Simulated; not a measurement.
# Ni3Se2: response to equal strain of all cell vectors

One table from this session's results is given with a row withheld; the runs are named, their logs left out.

Method: DFT PBEsol, scalar-relativistic, plane waves, PAW.

## The system as given

Symmetry: R32, No. 155, trigonal system. Conventional cell: a = 5.936 Å, b = 5.936 Å, c = 7.123 Å, α = 90.00°, β = 90.00°, γ = 120.00°. Ni (site symmetry 2) has 4 Se at 2.34 to 2.36 Å and 4 Ni at 2.53 to 2.54 Å in its first shell of neighbours. Se (site symmetry 3) has 6 Ni at 2.34 to 2.36 Å in its first shell of neighbours.

Structure file:

```
CELL_PARAMETERS angstrom
2.96815 1.71366 2.37450
-2.96815 1.71366 2.37450
0.00000 -3.42732 2.37450
ATOMIC_POSITIONS crystal
Ni 0.00000 0.24726 0.75274
Ni 0.75274 0.00000 0.24726
Ni 0.24726 0.75274 0.00000
Se 0.26008 0.26008 0.26008
Se 0.73992 0.73992 0.73992
```

This cell was relaxed beforehand with the same method: volume 14.49 Å³/atom, gap on the mesh none (metal).

The unstrained cell comes from an earlier run at this level (5 atoms, E(σ→0) -28264.8589 eV, gap none (metal)).

Set-up of the first run:

input.yaml

```yaml
crystal:
  lattice:
    - [2.9384642167, 1.6965231065, 2.350751177]
    - [-2.9384642167, 1.6965231065, 2.350751177]
    - [0.0, -3.393046213, 2.3507511771]
  atoms:
    - { symbol: Ni, position: [0.0, 0.2472634175, 0.7527365825] }
    - { symbol: Ni, position: [0.7527365825, 0.0, 0.2472634175] }
    - { symbol: Ni, position: [0.2472634175, 0.7527365825, 0.0] }
    - { symbol: Se, position: [0.2600779677, 0.2600779677, 0.2600779677] }
    - { symbol: Se, position: [0.7399220323, 0.7399220323, 0.7399220323] }
basis:
  ecutwfc: 420
kpoints:
  mp_grid: { grid: [12, 12, 12] }
hamiltonian:
  xc: pbesol
scf:
  occupations: { method: gaussian, width: 0.1 }
output:
  forces: true
  stress: true
  eigenvalues: true
relax:
  adjacent_minimum: "off"
  f_tol: 0.008
  max_steps: 40
```

The run is started by

```bash
$ dft run input.yaml --threads 1 --pin off --max-ram 2560MiB --backend cpu --events-out ev --progress --plain --runs-dir out
```

Among the steps run: The cell strained by -1.0 %; The cell strained by +1.0 %; Strain -2.0 %; The cell strained by +2.0 %.

One of the session's tables, all rows but one given; the rest of the session is left out.

Lengths are those of the vectors of the cell that was run; stresses in GPa:

| strain (%) | ΔE (meV/atom) | a (Å) | b (Å) | c (Å) |
| --- | --- | --- | --- | --- |
| -2.0 | 22.3 | 4.086 | 4.086 | 4.086 |
| -1.0 | ? | ? | ? | ? |
| +0.0 | 0.0 | 4.170 | 4.170 | 4.170 |
| +1.0 | 4.9 | 4.211 | 4.211 | 4.211 |
| +2.0 | 18.8 | 4.253 | 4.253 | 4.253 |

Q: Estimate the row for strain (%) = -1.0 from the others.

Worked estimate for «ΔE (meV/atom)». A straight line through the neighbours (-2.0, 22.3) and (0.0, 0.0) gives 22.3 + (0.0 − 22.3) × (-1.0 + 2.0) / (0.0 + 2.0) = 11.2; a parabola fitted to 3 rows on both sides gives 5.8.

As computed: ΔE (meV/atom): 5.3; a (Å): 4.128; b (Å): 4.128; c (Å): 4.128. In «ΔE (meV/atom)» the line misses by +5.9 and the parabola by +0.5.

ΔE is over the unstrained cell. Stress in GPa, positive in compression, on the Cartesian axes of the input. 

To keep in mind: The final runs have no spin polarisation, so a magnetic state may lie lower. Warnings in the runs' records: stress scf threshold loose.

Wall-clock times with 5 atoms in the input: PBEsol single point, 59 s on one thread of Arm Neoverse V2; PBEsol relaxation (4 runs), 3.5 to 3.8 min each on one thread of Arm Neoverse V2; PBEsol cell relaxation, 11 min on one thread of Arm Neoverse V1. The times give a sense of scale, and aren't a controlled comparison. The hosts were shared with other jobs. The program was a development build.
